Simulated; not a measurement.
**Bands of BaSn2**

```
Ba Sn
1.0
     4.65200    0.00000    0.00000
    -2.32600    4.02875    0.00000
     0.00000    0.00000    5.54600
Ba Sn
1 2
Direct
  0.00000 0.00000 0.50000
  0.66667 0.33333 0.89694
  0.33333 0.66667 0.10306
```

Atoms are numbered in the order listed.

The structure is an experimental refinement, used without relaxation.

Spin–orbit coupling is left out, though it moves levels of the heavy atoms by tenths of an eV or more.

Level of theory: DFT, PBE, all-electron LAPW, scalar-relativistic.

Sampling and basis: a Γ-centred 8×8×6 k mesh, Fermi–Dirac smearing of 0.08 eV, basis error target 0.5 meV/atom, no spin polarisation.

Points in fractions of the reciprocal vectors of this cell: Γ (0, 0, 0), M (0.5, 0, 0), K (0.333, 0.333, 0), A (0, 0, 0.5), L (0.5, 0, 0.5), H (0.333, 0.333, 0.5). The path joins them by straight lines in the order Γ–M–K–Γ–A–L–H–A–L; legs that retrace an earlier one aren't tabulated. Energies are in eV from the Fermi level.

Question: List the levels at L between -14 and 3 eV.

Answer: -13.82, -13.75, -13.56, -8.35, -6.57, -2.48, -2.28, -2.23, 0.92, 2.05, 2.46.

Question: List the levels at A between -14 and 3 eV.

Answer: -13.93, -13.50 (×2), -9.34, -5.26, -0.81 (×2), -0.45, 0.39 (×2), 1.17, 1.91, 1.93 (×2).

Question: List the levels at K between -14 and 3 eV.

Answer: -13.75 (×2), -13.68, -7.38 (×2), -3.82, -1.91 (×2), 1.58 (×2), 2.77.

Question: What is the band gap?

Answer: None at this level of theory (metallic, semimetallic, or a small gap that the functional closes).

Timing: the run behind this (3 atoms in its input) took 84 s of wall time on one thread (processor not recorded). The program was a development build.
